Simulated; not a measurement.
# Te2Pt: relaxation and properties, part 2 of 2

Aim: for Te2Pt, relax cell and atoms.

DFT PBE+D3(BJ), scalar-relativistic, plane waves, PAW.

## Step 4: The relaxation

input.yaml reads:

```yaml
crystal:
  lattice:
    - [4.0458781428, 0.0, 0.0]
    - [-2.0229390714, 3.5038332522, 0.0]
    - [0.0, 0.0, 5.1478165603]
  atoms:
    - { symbol: Te, position: [0.3333333333, 0.6666666667, 0.2650080305] }
    - { symbol: Te, position: [0.6666666667, 0.3333333333, 0.7349919695] }
    - { symbol: Pt, position: [0.0, 0.0, 0.0] }
basis:
  ecutwfc: 420
kpoints:
  mp_grid: { grid: [12, 12, 8] }
hamiltonian:
  xc: pbe
  dispersion: d3bj
scf:
  occupations: { method: gaussian, width: 0.1 }
output:
  forces: true
  stress: true
  eigenvalues: true
  write_density: true
  write_potential: true
  elf: true
  volumetric_format: npy
relax:
  adjacent_minimum: "off"
  f_tol: 0.005
  max_steps: 80
  cell: { stress_tol: 0.05 }
```

Run with:

```sh
$ dft run input.yaml --threads 1 --pin off --max-ram 2560MiB --backend cpu --events-out ev --progress --plain --runs-dir out
```

What it wrote:

```text
Warning: RAYON_NUM_THREADS=1 ignored (pool sized by the plan → 1); use --threads N
Engine: dft, x86_64-unknown-linux-gnu
Pseudopotentials: kind: paw
Pseudopotential: Te, paw, valence charge 16, recommended cutoff 420 eV (normal), Te.paw
Pseudopotential: Pt, paw, valence charge 18, recommended cutoff 420 eV (normal), Pt.paw
Functional definition: PBE
  parameter kappa = 0.804
  parameter beta = 0.06672455060314922
  exchange = pbe_x(kappa = kappa, mu = beta*pi^2/3)
  correlation = pbe_c(beta = beta)
Crystal: 3 atoms, lattice volume = 72.976 Å³
Basis set: ecut = 420 eV, 1409 PW (Γ), exchange–correlation on 60×60×72 points (8 copies of the dense FFT grid, shifted against one another)
Bands: 30, of which v1, the nominal top of the filled ones, is band 25 counted from 1 (24 counted from 0)
Symmetry: 12 space group operations
Space group: P-3m1 (ITA 164), of the structure as read, at distance tolerance 4.2e-5 Å
k-points: 131 of 1152
Non-local potential: Te, projectors of the file, l = 0: 2, l = 1: 2, l = 2: 2, l = 3: 2
Non-local potential: Pt, projectors of the file, l = 0: 3, l = 1: 2, l = 2: 2, l = 3: 1
PAW form: soft (Blöchl's): semilocal exchange-correlation on the pseudo side does not see the compensation charge
PAW one-centre angular grid: Te, 590 points (default); XC on 64 Gauss nodes
PAW one-centre angular grid: Pt, 590 points (default); XC on 64 Gauss nodes
Initial density: superposition of atomic densities (neutral atoms: chi_scale 0, normalization atom), corrected by the library's trained network
Initial wavefunctions: pseudopotential atomic-orbital guess
Functional: x = pbe(κ = 0.804, μ = 0.2195149727645171), c = pbe(β = 0.06672455060314922)
SCF iter   1: F=—  HF=-26485.740641 eV  |F-HF|=—  |Δ(HF+E_count)|=         —  Δρ=2.98e-3  dr2=6.48e-3  ethr=1.77e-3  ⟨swp⟩=6.1  Hψ=16721  notcnv=0
preconditioner: auto → LDOS  [metal: Δε(μ)=0.006 eV  Ē_g=8.953 eV  σ=0.100 eV  W_gap=0.04  n_scr=22 (ndim 8)  ℏωp=20.4 eV  f_vac=0.010  D(μ)=1.39/eV (n_scr^D=8)  β→1.0]
SCF iter   2: F=—  HF=-26485.741225 eV  |F-HF|=—  |Δ(HF+E_count)|=   5.84e-4  Δρ=1.80e-3  dr2=3.54e-3  ethr=1.30e-5  ⟨swp⟩=2.0  Hψ=8143  notcnv=0  defer=1
preconditioner: auto → Kerker (q_TF=auto, 2.562 Å⁻¹)  [metal: Δε(μ)=0.007 eV  Ē_g=8.953 eV  σ=0.100 eV  W_gap=0.04  n_scr=22 (ndim 8)  ℏωp=20.4 eV  f_vac=0.010  D(μ)=1.41/eV (n_scr^D=8)  β→0.5]
SCF iter   3: F=—  HF=-26485.740034 eV  |F-HF|=—  |Δ(HF+E_count)|=   1.19e-3  Δρ=4.52e-4  dr2=7.99e-5  ethr=7.07e-6  ⟨swp⟩=2.0  Hψ=6593  notcnv=0  defer=1
SCF iter   4: F=—  HF=-26485.740113 eV  |F-HF|=—  |Δ(HF+E_count)|=   7.88e-5  Δρ=1.27e-4  dr2=9.56e-6  ethr=1.60e-7  ⟨swp⟩=2.5  Hψ=6224  notcnv=0  defer=1
SCF iter   5: F=—  HF=-26485.740125 eV  |F-HF|=—  |Δ(HF+E_count)|=   1.20e-5  Δρ=3.05e-5  dr2=1.04e-6  ethr=1.91e-8  ⟨swp⟩=2.0  Hψ=5287  notcnv=0  defer=1
SCF iter   6: F=—  HF=-26485.740126 eV  |F-HF|=—  |Δ(HF+E_count)|=   6.07e-7  Δρ=9.82e-6  dr2=1.19e-7  ethr=2.08e-9  ⟨swp⟩=2.0  Hψ=5211  notcnv=0  defer=1
SCF iter   7: F=-26485.740126 eV  HF=-26485.740126 eV  |F-HF|=6.64e-9  |Δ(HF+E_count)|=   3.66e-8  Δρ=4.36e-6  dr2=2.16e-8  ethr=2.00e-10  ⟨swp⟩=11.8  Hψ=27466  notcnv=0
SCF 1 converged in 7 iterations: F = -26485.740126 eV  dr2 = 2.16e-8
relax step   1: F+E_penalty+E_count = -26485.74012570 eV  Δ(F+E_penalty+E_count) = +0.000e0 eV  max|allowed force component| = 4.426e-2 eV/Å  Δτ_max = 0.0000 Å  P = -0.121 GPa  Ω = 72.976 Å³  (7 SCF iters, dr2 threshold 1.00e-7 eV, accepted)
Crystal: 3 atoms, lattice volume = 71.641 Å³
Basis set: ecut = 420 eV, 1397 PW (Γ), exchange–correlation on 60×60×72 points (8 copies of the dense FFT grid, shifted against one another)
Initial density: handed on by an earlier stage of this run
Initial wavefunctions: those handed on with the density
iter 1 solved again at ethr=1.90e-6 eV; its pass at ethr=3.10e-3 eV (dr2=9.49e-4 eV) is discarded
SCF iter   1: F=—  HF=-26485.736365 eV  |F-HF|=—  |Δ(HF+E_count)|=         —  Δρ=1.71e-3  dr2=9.17e-4  ethr=1.90e-6  ⟨swp⟩=3.0  Hψ=23757  notcnv=0
preconditioner: auto → Kerker (q_TF=auto, 2.570 Å⁻¹)  [metal: Δε(μ)=0.008 eV  Ē_g=8.976 eV  σ=0.100 eV  W_gap=0.05  n_scr=22 (ndim 8)  ℏωp=20.6 eV  f_vac=0.006  D(μ)=1.38/eV (n_scr^D=8)]
SCF iter   2: F=—  HF=-26485.736337 eV  |F-HF|=—  |Δ(HF+E_count)|=   2.79e-5  Δρ=9.97e-4  dr2=3.56e-4  ethr=1.83e-6  ⟨swp⟩=1.0  Hψ=3930  notcnv=0
SCF iter   3: F=—  HF=-26485.736335 eV  |F-HF|=—  |Δ(HF+E_count)|=   2.00e-6  Δρ=1.35e-4  dr2=1.24e-5  ethr=7.12e-7  ⟨swp⟩=2.0  Hψ=5218  notcnv=0
SCF iter   4: F=—  HF=-26485.736331 eV  |F-HF|=—  |Δ(HF+E_count)|=   4.55e-6  Δρ=5.20e-5  dr2=3.52e-6  ethr=2.49e-8  ⟨swp⟩=2.1  Hψ=6526  notcnv=0
SCF iter   5: F=-26485.736330 eV  HF=-26485.736330 eV  |F-HF|=1.76e-8  |Δ(HF+E_count)|=   2.49e-7  Δρ=1.63e-5  dr2=2.37e-7  ethr=6.00e-10  ⟨swp⟩=9.0  Hψ=29615  notcnv=0
SCF 2 converged in 5 iterations: F = -26485.736330 eV  dr2 = 2.37e-7
relax step   2: F+E_penalty+E_count = -26485.73633035 eV  Δ(F+E_penalty+E_count) = +3.795e-3 eV  max|allowed force component| = 2.134e-1 eV/Å  Δτ_max = 0.0374 Å  P = +0.197 GPa  Ω = 71.641 Å³  energy of the carried Pulay correction = +3.606e-4 eV  (5 SCF iters, dr2 threshold 3.00e-7 eV, rejected (line search))
Crystal: 3 atoms, lattice volume = 72.542 Å³
iter 1 solved again at ethr=1.06e-6 eV; its pass at ethr=3.10e-3 eV (dr2=5.31e-4 eV) is discarded
SCF iter   1: F=—  HF=-26485.741892 eV  |F-HF|=—  |Δ(HF+E_count)|=         —  Δρ=1.26e-3  dr2=4.87e-4  ethr=1.06e-6  ⟨swp⟩=2.3  Hψ=22954  notcnv=0
preconditioner: auto → Kerker (q_TF=auto, 2.564 Å⁻¹)  [metal: Δε(μ)=0.007 eV  Ē_g=8.967 eV  σ=0.100 eV  W_gap=0.04  n_scr=22 (ndim 8)  ℏωp=20.4 eV  f_vac=0.009  D(μ)=1.38/eV (n_scr^D=8)]
SCF iter   2: F=—  HF=-26485.741877 eV  |F-HF|=—  |Δ(HF+E_count)|=   1.53e-5  Δρ=7.24e-4  dr2=1.83e-4  ethr=9.75e-7  ⟨swp⟩=1.0  Hψ=3930  notcnv=0
SCF iter   3: F=—  HF=-26485.741880 eV  |F-HF|=—  |Δ(HF+E_count)|=   3.47e-6  Δρ=1.16e-4  dr2=8.97e-6  ethr=3.66e-7  ⟨swp⟩=2.0  Hψ=5155  notcnv=0
SCF iter   4: F=—  HF=-26485.741890 eV  |F-HF|=—  |Δ(HF+E_count)|=   9.77e-6  Δρ=4.20e-5  dr2=1.43e-6  ethr=1.79e-8  ⟨swp⟩=2.6  Hψ=6304  notcnv=0
SCF iter   5: F=—  HF=-26485.741892 eV  |F-HF|=—  |Δ(HF+E_count)|=   1.54e-6  Δρ=1.17e-5  dr2=1.44e-7  ethr=2.86e-9  ⟨swp⟩=2.0  Hψ=5128  notcnv=0
SCF iter   6: F=—  HF=-26485.741892 eV  |F-HF|=—  |Δ(HF+E_count)|=   5.92e-8  Δρ=4.50e-6  dr2=2.69e-8  ethr=2.88e-10  ⟨swp⟩=2.4  Hψ=6010  notcnv=0
SCF iter   7: F=—  HF=-26485.741892 eV  |F-HF|=—  |Δ(HF+E_count)|=   1.23e-8  Δρ=1.72e-6  dr2=4.28e-9  ethr=5.37e-11  ⟨swp⟩=2.7  Hψ=6492  notcnv=0
SCF iter   8: F=—  HF=-26485.741892 eV  |F-HF|=—  |Δ(HF+E_count)|=   1.12e-9  Δρ=5.29e-7  dr2=3.51e-10  ethr=8.56e-12  ⟨swp⟩=2.0  Hψ=5355  notcnv=0
SCF iter   9: F=—  HF=-26485.741892 eV  |F-HF|=—  |Δ(HF+E_count)|=  1.82e-11  Δρ=1.72e-7  dr2=3.50e-11  ethr=1.00e-12  ⟨swp⟩=2.1  Hψ=5078  notcnv=0
SCF iter  10: F=-26485.741892 eV  HF=-26485.741892 eV  |F-HF|=3.64e-12  |Δ(HF+E_count)|=  1.82e-11  Δρ=7.27e-8  dr2=4.70e-12  ethr=1.00e-12  ⟨swp⟩=6.1  Hψ=16905  notcnv=0
SCF 3 converged in 10 iterations: F = -26485.741892 eV  dr2 = 4.70e-12
relax step   3: F+E_penalty+E_count = -26485.74189187 eV  Δ(F+E_penalty+E_count) = -1.766e-3 eV  max|allowed force component| = 5.826e-3 eV/Å  Δτ_max = 0.0099 Å  P = -0.042 GPa  Ω = 72.542 Å³  energy of the carried Pulay correction = +1.164e-4 eV  (10 SCF iters, accepted)
Crystal: 3 atoms, lattice volume = 72.420 Å³
iter 1 solved again at ethr=9.13e-8 eV; its pass at ethr=3.10e-3 eV (dr2=4.57e-5 eV) is discarded
SCF iter   1: F=—  HF=-26485.742075 eV  |F-HF|=—  |Δ(HF+E_count)|=         —  Δρ=1.80e-4  dr2=1.27e-5  ethr=9.13e-8  ⟨swp⟩=3.0  Hψ=20702  notcnv=0
preconditioner: auto → Kerker (q_TF=auto, 2.565 Å⁻¹)  [metal: Δε(μ)=0.019 eV  Ē_g=8.973 eV  σ=0.100 eV  W_gap=0.10  n_scr=22 (ndim 8)  ℏωp=20.5 eV  f_vac=0.008  D(μ)=1.37/eV (n_scr^D=8)]
SCF iter   2: F=—  HF=-26485.742085 eV  |F-HF|=—  |Δ(HF+E_count)|=   9.56e-6  Δρ=1.06e-4  dr2=5.90e-6  ethr=2.55e-8  ⟨swp⟩=1.0  Hψ=3930  notcnv=0
SCF iter   3: F=—  HF=-26485.742085 eV  |F-HF|=—  |Δ(HF+E_count)|=   1.18e-7  Δρ=2.21e-5  dr2=1.07e-6  ethr=1.18e-8  ⟨swp⟩=2.2  Hψ=5080  notcnv=0
SCF iter   4: F=—  HF=-26485.742085 eV  |F-HF|=—  |Δ(HF+E_count)|=   1.44e-7  Δρ=1.30e-5  dr2=1.95e-7  ethr=2.13e-9  ⟨swp⟩=1.9  Hψ=4260  notcnv=0
SCF iter   5: F=-26485.742085 eV  HF=-26485.742085 eV  |F-HF|=5.88e-9  |Δ(HF+E_count)|=   1.12e-8  Δρ=3.27e-6  dr2=1.07e-8  ethr=1.92e-10  ⟨swp⟩=10.0  Hψ=26890  notcnv=0
SCF 4 converged in 5 iterations: F = -26485.742085 eV  dr2 = 1.07e-8
relax step   4: F+E_penalty+E_count = -26485.74208467 eV  Δ(F+E_penalty+E_count) = -1.928e-4 eV  max|allowed force component| = 3.376e-3 eV/Å  Δτ_max = 0.0012 Å  P = +0.009 GPa  Ω = 72.420 Å³  energy of the carried Pulay correction = +1.493e-4 eV  (5 SCF iters, dr2 threshold 9.58e-8 eV, accepted)
Initial wavefunctions: pseudopotential atomic-orbital guess (no wavefunctions were taken with the density)
iter 1 solved again at ethr=9.34e-8 eV; its pass at ethr=3.10e-3 eV (dr2=4.67e-5 eV) is discarded
SCF iter   1: F=—  HF=-26485.741812 eV  |F-HF|=—  |Δ(HF+E_count)|=         —  Δρ=1.18e-4  dr2=2.48e-7  ethr=9.34e-8  ⟨swp⟩=3.9  Hψ=26895  notcnv=0
preconditioner: auto → Kerker (q_TF=auto, 2.565 Å⁻¹)  [metal: Δε(μ)=0.019 eV  Ē_g=8.973 eV  σ=0.100 eV  W_gap=0.11  n_scr=22 (ndim 8)  ℏωp=20.5 eV  f_vac=0.008  D(μ)=1.37/eV (n_scr^D=8)]
SCF iter   2: F=—  HF=-26485.741902 eV  |F-HF|=—  |Δ(HF+E_count)|=   8.96e-5  Δρ=5.98e-5  dr2=6.67e-8  ethr=4.97e-10  ⟨swp⟩=2.0  Hψ=6905  notcnv=0
SCF iter   3: F=—  HF=-26485.741930 eV  |F-HF|=—  |Δ(HF+E_count)|=   2.81e-5  Δρ=2.59e-6  dr2=2.89e-9  ethr=1.33e-10  ⟨swp⟩=2.3  Hψ=5565  notcnv=0
SCF iter   4: F=—  HF=-26485.741930 eV  |F-HF|=—  |Δ(HF+E_count)|=   3.66e-8  Δρ=8.57e-7  dr2=1.02e-9  ethr=5.79e-12  ⟨swp⟩=2.1  Hψ=4935  notcnv=0
SCF iter   5: F=—  HF=-26485.741930 eV  |F-HF|=—  |Δ(HF+E_count)|=  5.97e-10  Δρ=4.45e-7  dr2=3.28e-10  ethr=2.05e-12  ⟨swp⟩=2.0  Hψ=5010  notcnv=0
SCF iter   6: F=-26485.741930 eV  HF=-26485.741930 eV  |F-HF|=7.28e-12  |Δ(HF+E_count)|=  3.13e-10  Δρ=1.16e-7  dr2=1.26e-11  ethr=1.00e-12  ⟨swp⟩=5.3  Hψ=19541  notcnv=0
SCF 5 converged in 6 iterations: F = -26485.741930 eV  dr2 = 1.26e-11
relax step   5: F+E_penalty+E_count = -26485.74192998 eV  Δ(F+E_penalty+E_count) = +1.547e-4 eV  max|allowed force component| = 3.404e-3 eV/Å  Δτ_max = 0.0000 Å  P = +0.010 GPa  Ω = 72.420 Å³  stress off target by 1.52e-2 GPa  SCF on the basis re-selected at this cell (its energy is not comparable with the rows above)  (6 SCF iters)
basis re-selected at this cell: Δ(F+E_penalty+E_count) = +1.547e-4 eV, ΔP = +0.001 GPa vs the last step (what re-selecting the basis moved, of the pressure what is left beyond the Pulay correction that the steps carried, after the strain that the cell walked since its last selection, with what the two solves' SCF thresholds leave and, on support functions, any second-order correction that the steps lacked; it is no measure of the basis error at this ecutwfc). This SCF's stress stands 1.52e-2 GPa from its target on what of the cell is left free (relax.cell.stress_tol is 5.00e-2 GPa) and its largest allowed force component is 3.40e-3 eV/Å (relax.f_tol is 5.00e-3 eV/Å): within both
SCF converged after 6 iterations
Free energy (F): -26485.741930 eV
Harris-Foulkes:  -26485.741930 eV  (|F-HF|=7.28e-12)
Internal energy: -26485.735085 eV  (E = F + TS)
E sigma→0 (E₀):  -26485.738507 eV
Entropy (-TS):   -0.006845 eV (-2.282 meV/atom)
Fermi energy:    14.007472 eV
--- Per-component energies (eV) ---
  E_band       = -685.772946
  E_kinetic    = 1001.638597
  E_local      = -4341.327150  (includes V_loc(G=0)·N_el)
  E_nonlocal   = -421.349808
  E_hartree    = 2319.089317
  E_xc         = -511.992424
  E_vxc        = -513.383096  (∫ρ·V_xc dr)
  E_paw        = -18779.315923  (= ΣΔE_a)
  E_vpaw       = -1049.529961  (= ΣTr[D̂ρ^β])
  E_aug_tail   = -0.000132  (compensation charges beyond the density's cutoff)
  E_ewald      = -5750.778721
  E_disp       = -1.698841  (pairwise vdW)
  E_smearing   = -0.006845  (= −TS)
  E_closure    = 0.000000  (closes the sum)
  Σ components = -26485.741930   (vs F -26485.741930, Δ=0.00e0)
--- Forces (eV/Å), atoms counted from 1 ---
  atom   1  Te    -0.00000000     0.00000000    -0.00340433
  atom   2  Te     0.00000000    -0.00000000     0.00340433
  atom   3  Pt     0.00000000    -0.00000000     0.00000000
  max |Σ_I F_I| component: 5.78e-19 eV/Å
--- Stress (GPa, compression-positive) ---
        0.015247      -0.000000      -0.000000
       -0.000000       0.015247       0.000000
       -0.000000       0.000000       0.000330
  P = ⅓ Tr σ = 0.0103 GPa (0.103 kbar)
--- Band table (eV; the first three rows and the last of 131) ---
  k-point 0: bands = ["-85.0480", "-39.3089", "-39.3089", "-39.2262", "-23.5766", "-23.5766", "-23.5638", "-23.5565", "-23.5543", "-23.5543", "-23.5530", "-23.5530", "-23.5452", "-23.5452", "-0.0765", "3.5427", "7.2662", "8.3668", "8.3668", "10.3244", "10.3244", "11.3641", "13.5286", "13.5286", "14.7820", "14.7820", "15.6098", "16.6353", "18.2188", "20.0056"]
  k-point 1: bands = ["-85.0480", "-39.3089", "-39.3089", "-39.2262", "-23.5760", "-23.5760", "-23.5638", "-23.5566", "-23.5560", "-23.5560", "-23.5516", "-23.5516", "-23.5455", "-23.5455", "0.0045", "3.2461", "7.6231", "8.3843", "8.3843", "10.3166", "10.3166", "11.3841", "13.3432", "13.3432", "15.0266", "15.0266", "15.1604", "16.7508", "18.5714", "19.9002"]
  k-point 2: bands = ["-85.0480", "-39.3089", "-39.3089", "-39.2262", "-23.5743", "-23.5743", "-23.5635", "-23.5585", "-23.5585", "-23.5567", "-23.5502", "-23.5502", "-23.5461", "-23.5461", "0.2446", "2.5959", "8.4257", "8.4275", "8.4275", "10.2994", "10.2994", "11.4485", "13.0157", "13.0157", "14.2047", "15.5276", "15.5276", "17.1760", "19.1774", "19.6056"]
  k-point 130: bands = ["-85.0480", "-39.3110", "-39.3110", "-39.2260", "-23.5693", "-23.5678", "-23.5678", "-23.5552", "-23.5521", "-23.5521", "-23.5517", "-23.5516", "-23.5516", "-23.5508", "2.3001", "2.3001", "7.9099", "7.9099", "8.2370", "9.6914", "10.0713", "10.0713", "10.5977", "11.3362", "11.3362", "16.7070", "16.7070", "19.9048", "20.8876", "20.9272"]
--- Relaxed structure (4 steps of the walk, 3 accepted, 1 SCFs on fresh bases) ---
  F+E_penalty+E_count = -26485.74192998 eV   max|allowed force component| = 3.404e-3 eV/Å   (the final SCF, on the basis selected at the relaxed cell)
  cell:  # Å, volume = 72.4201 Å³
    - [4.052905972409916, -2.4861782161278714e-34, -2.7902117249747267e-18]
    - [-2.026452986204958, 3.5099195312566605, 1.395105862487365e-18]
    - [-3.550155891446031e-18, 1.265326234875757e-33, 5.0909091834165245]
  atoms:
    - { symbol: Te, position: [0.3333333333333333, 0.6666666666666666, 0.2671519527363561] }
    - { symbol: Te, position: [0.6666666666666666, 0.3333333333333333, 0.7328480472636439] }
    - { symbol: Pt, position: [-9.991518685327715e-35, 2.0392816031037668e-84, 0.0] }
```

It took 48 s on 1 thread of Intel Xeon Platinum 8488C (Sapphire Rapids), shared host; peak memory 0.67 GiB.

The steps of the relaxation:

| step | energy from step 1 (eV/cell) | largest force component (eV/Å) | pressure (GPa) | volume (Å³) |
| --- | --- | --- | --- | --- |
| 1 | 0.0000 | 0.0443 | -0.12 | 72.98 |
| 2 | 0.0038 | 0.2134 | 0.20 | 71.64 |
| 3 | -0.0018 | 0.0058 | -0.04 | 72.54 |
| 4 | -0.0020 | 0.0034 | 0.01 | 72.42 |
| 5 | -0.0018 | 0.0034 | 0.01 | 72.42 |

Step 1 is the start. Step 5 repeats the geometry before it on a plane-wave basis chosen anew for that cell, so its energy need not be comparable with the rows above. Step 2 was tried and not accepted.

|  | before | after | change |
| --- | --- | --- | --- |
| a (Å) | 4.046 | 4.053 | +0.2 % |
| b (Å) | 4.046 | 4.053 | +0.2 % |
| c (Å) | 5.148 | 5.091 | -1.1 % |
| volume (Å³/atom) | 24.33 | 24.14 | -0.8 % |
| shortest distance (Å) | 2.705 | 2.706 | +0.1 % |
| space group (0.01 Å) | P-3m1 | P-3m1 | same |

The run keeps the 12 symmetry operations of the start, so it could not have lowered the symmetry.

Density in a lattice plane of the grid's cell (edges 4.05 and 5.09 Å, at 0.000 of the third edge), which holds Pt.

Ten even steps from ' ' (0.02 e/Å³) to '@' (11.98 e/Å³):
```
%%%%++--..                      ..--++%%
++++--..                          ..--++
::::..                              ..::
                                        
                                        
                                        
                                        
                                        
                                        
                                        
                                        
                                        
                                        
                                        
                                        
                                        
::::..                              ..::
++++--..                          ..--++
%%%%++--..                      ..--++%%
@@@@##==..                      ..==##@@
```
Columns run along the first of these edges and rows up along the second, over one cell in 20 and 20 even steps from the bottom left corner. Atoms in the plane (fractional): Pt at (1.00, 0.00).

ELF in the same plane.

Values, 12 rows by 10 columns:
```
0.68 0.61 0.37 0.30 0.31 0.29 0.31 0.30 0.37 0.61
0.51 0.39 0.30 0.41 0.47 0.45 0.47 0.41 0.30 0.39
0.31 0.28 0.32 0.47 0.51 0.49 0.51 0.47 0.32 0.28
0.17 0.17 0.24 0.41 0.52 0.53 0.52 0.41 0.24 0.17
0.05 0.05 0.11 0.25 0.40 0.45 0.40 0.25 0.11 0.05
0.02 0.02 0.06 0.15 0.25 0.30 0.25 0.15 0.06 0.02
0.05 0.05 0.11 0.25 0.40 0.45 0.40 0.25 0.11 0.05
0.17 0.17 0.24 0.41 0.52 0.53 0.52 0.41 0.24 0.17
0.31 0.28 0.32 0.47 0.51 0.49 0.51 0.47 0.32 0.28
0.51 0.39 0.30 0.41 0.47 0.45 0.47 0.41 0.30 0.39
0.68 0.61 0.37 0.30 0.31 0.29 0.31 0.30 0.37 0.61
0.67 0.68 0.48 0.28 0.22 0.17 0.22 0.28 0.48 0.68
```
Columns run along the first of these edges and rows up along the second, over one cell in 10 and 12 even steps from the bottom left corner. Atoms in the plane (fractional): Pt at (1.00, 0.00).

Both are smooth fields of the valence electrons: close to the nuclei they are not physical.

Maxima of ELF outside the ion cores: 0.67 beside Te, off the lines to its neighbours, 1.2 Å from Te; 0.60 on the Te–Pt line, 1.2 Å from Te.

## Step 5: What came out

What follows sums up all 2 parts. Changes of volume or cell count from the first structure of part 1.

```
            quantity                                                                       value
        relaxed cell  a = 4.053 Å, b = 4.053 Å, c = 5.091 Å, α = 90.00°, β = 90.00°, γ = 120.00°
space group (0.01 Å)                                                             P-3m1 (No. 164)
              volume                                                               24.14 Å³/atom
```

**Reading.** Relaxation lowered the volume by 1.2 %. The shape changed too: the edges of the input's cell moved by +0.7, +0.7, -2.5 %. Against the measured lattice constant a of Te2Pt, 4.025 Å (quoted in “New three-dimensional dispersion in the type-II Dirac semimetals PtTe2 and PdTe2 revealed through Angle Resolved Photoemission Spectroscopy”, 2024, arxiv:2312.15371), the calculated 4.053 Å is off by +0.7 %. 2 values of this kind are on record in papers (4.025 to 4.0257 Å); this one was drawn at random among those near their median. A measured lattice constant c of Te2Pt is 5.224 Å (quoted in “New three-dimensional dispersion in the type-II Dirac semimetals PtTe2 and PdTe2 revealed through Angle Resolved Photoemission Spectroscopy”, 2024, arxiv:2312.15371); the calculated 5.091 Å misses it by -2.5 %. 2 values of this kind are on record in papers (5.2235 to 5.224 Å); this one was drawn at random among those near their median. That is the cell relaxed with PBE+D3(BJ), without thermal expansion or zero-point motion. The runs treat Pt, Te without spin-orbit coupling.
